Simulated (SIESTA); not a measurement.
BeSe in SIESTA: the effect of functional

BeSe:

```
CELL_PARAMETERS angstrom
0.00000 2.53500 2.53500
2.53500 0.00000 2.53500
2.53500 2.53500 0.00000
ATOMIC_POSITIONS crystal
Se 0.75000 0.75000 0.75000
Be 0.00000 0.00000 0.00000
```

Alike in all runs:

* Program: SIESTA 5.4.2
* Task: band structure
* Basis: DZP (energy shift 0.003 Ry; two zetas on semicore shells)
* Grid cutoff: 800 Ry
* Energy shift: 0.003 Ry
* k mesh: 9 × 9 × 9
* Occupations: fermi-dirac, width 0.05 eV
* Spin: no spin polarisation

Q: One run gave: gap on the mesh 2.78 eV; pressure 3.8 GPa. Which functional did it use?
A. AM05
B. vdW-DF-cx
C. BLYP

A: A.

```tsv
functional	potentials or basis	gap on the mesh (eV)	pressure (GPa)
AM05	PseudoDojo 0.4 standard (PBEsol files)	2.78	3.8
BLYP	PseudoDojo 0.4 standard (PBE files)	3.21	7.2
vdW-DF-cx	PseudoDojo 0.4 standard (PBE files)	2.88	3.9
```

Caveats: short orbitals over semicore shells can move pressures by several GPa; the potentials were made for another functional, which shifts forces and pressure; the basis of atomic orbitals isn't converged, which shifts pressures, moduli and gaps.

A k mesh can miss the band edges.

Wall times with 2 atoms in the input: BLYP band structure, 30 s; AM05 band structure, 34 s; vdW-DF-cx band structure, 50 s. They ran on one thread of AMD EPYC 7R43 (Zen 3). Launch command: `siesta BeSe.fdf > BeSe.out 2>&1`. This isn't a like-for-like benchmark. The hosts were shared, so the times are rough.
